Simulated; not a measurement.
YC2:

```
Y C
1.0
    -1.83855    1.83855    3.09410
     1.83855   -1.83855    3.09410
     1.83855    1.83855   -3.09410
Y C
1 2
Direct
  0.00000 0.00000 0.00000
  0.60490 0.60490 0.00000
  0.39510 0.39510 0.00000
```

Base run:

* Program: an electronic-structure code
* Functional: PBEsol
* Potentials or basis: built-in PAW
* Cutoff: 420 eV
* Density cutoff: 1680 eV
* k mesh: 10 × 10 × 10
* Occupations: fermi-dirac, width 0.05 eV
* Spin: no spin polarisation
* Hubbard terms: Y d U = 3 eV

Its results: band gap on the k mesh none (metal or under the smearing width); pressure -0.2 GPa; largest force 0.360 eV/Å.

The run is repeated on the same cell with these changes: hubbard terms from Y d U = 3 eV to Y d U = 8 eV. What comes out?

Band gap on the k mesh none (metal or under the smearing width); pressure 6.2 GPa; largest force 0.517 eV/Å.

Caveats: U without spin polarisation on a metal has little footing; the PAW data sets come from PBE, with cores solved anew for the run's functional, which leaves a small shift of forces and pressure; the U is typed as a test and isn't derived for this compound; the density of states is complete only up to the lowest level of the last band computed.

Not every run made on this cell is shown here.

Time and hardware: two timed runs behind this (inputs of 3 atoms) took 6.8 s of wall time each, on 2 threads of Arm Neoverse V2. Launch command: `dft run input.yaml --threads 2 --pin off --max-ram 5632MiB --backend cpu --events-out ev --progress --plain --runs-dir out`. The hosts were shared, so the times are rough. The program was a development build.
